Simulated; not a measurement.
# YHg₂: what symmetry allows forces and stress to be

```
Y Hg
1.0
     4.80149    0.00000    0.00000
    -2.40074    4.15821    0.00000
     0.00000    0.00000    3.24036
Y Hg
1 2
Direct
  0.00000 0.00000 0.02400
  0.33333 0.66667 0.48800
  0.66667 0.33333 0.48800
```

Computed with DFT PBE, scalar-relativistic, plane waves, PAW.

Cutoff 420 eV; k points 9×9×12 on the computed 3-atom cell (Γ-centred); Gaussian smearing, width 0.10 eV; no spin polarisation.

This distorted cell has space group P6mm, with 12 operations.

Question: Without a calculation: in which directions can each atom feel a force?

Answer: A force must be left unchanged by every operation that keeps its atom in place, so it lies in the space that those operations leave fixed. Atoms that the group maps onto each other feel forces of one size.
```csv
atom,site symmetry,operations at the site,equivalent to atom,allowed force (Cartesian)
Y1,6mm,12,1,"along (0.00, 0.00, 1.00)"
Hg2,3m.,6,2,"along (0.00, 0.00, 1.00)"
Hg3,3m.,6,2,"along (0.00, 0.00, 1.00)"
```

That leaves 2 independent force components of 9, tied by 1 condition that the forces sum to zero, so 1 remains. A relaxation in this cell that keeps the symmetry moves the atoms in these directions alone.

Question: And the stress tensor?

Answer: It must be invariant under the point group, which leaves 2 independent components: yz, xz, xy vanish; xx = yy.

Question: Do the computed values obey this?

Answer: Yes. Forces (eV/Å):
```
Y1   0.000  0.000 -0.409
Hg2  0.000  0.000  0.205
Hg3  0.000  0.000  0.205
```

Stress (GPa, compression positive, xx yy zz yz xz xy): 10.52 10.52 10.13 0.00 0.00 0.00. The program imposes the same operations on density, forces and stress, so this confirms the analysis and is no independent test of the calculation.

Spin–orbit coupling is left out, which can shift energies with elements as heavy as these.

The PBE single point behind this (3 atoms in its input) took 21 s (wall time) on one thread (processor not recorded). The command was `dft run input.yaml --threads 1 --pin off --max-ram 1331MiB --backend cpu --events-out ev --progress --plain --runs-dir out`. The program was a development build.
